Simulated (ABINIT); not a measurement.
Li2S:

```
CELL_PARAMETERS angstrom
0.00000 2.84450 2.84450
2.84450 0.00000 2.84450
2.84450 2.84450 0.00000
ATOMIC_POSITIONS crystal
S 0.00000 0.00000 0.00000
Li 0.75000 0.75000 0.75000
Li 0.25000 0.25000 0.25000
```

Program: ABINIT 10.8.3 (patched build). Alike in all runs: potentials or basis JTH PAW PBE v2.0; no spin polarisation; cell as given; cutoff (eV) 544; smearing fermi-dirac 0.05 eV.

Question: Order these runs on this cell by their band gap on the k mesh, lowest first.
A. level PW91; k mesh 8 × 8 × 8; mesh quality not flagged
B. level BLYP; k mesh 8 × 8 × 8; mesh quality not flagged
C. level PBE; k mesh 3 × 3 × 3; mesh quality coarse
D. level PBEsol; k mesh 10 × 10 × 10; mesh quality not flagged

Answer: D (3.21 eV), A (3.39 eV), B (3.63 eV), C (4.11 eV).

Caveats: some runs use coarse meshes; an odd mesh through Γ misses points on the zone boundary, where band edges often lie (some runs).

A k mesh can miss the band edges, odd and even meshes differently.

Wall time of the runs with 3 atoms in the input: PBE single point, 5.1 s; PBEsol single point, 26 s; PW91 band structure, 51 s; BLYP band structure, 62 s. They ran on one thread of Arm Neoverse V1. Launch command: `abinit run.abi > log 2>&1`. This isn't a like-for-like benchmark. The hosts were shared, so the times are rough.
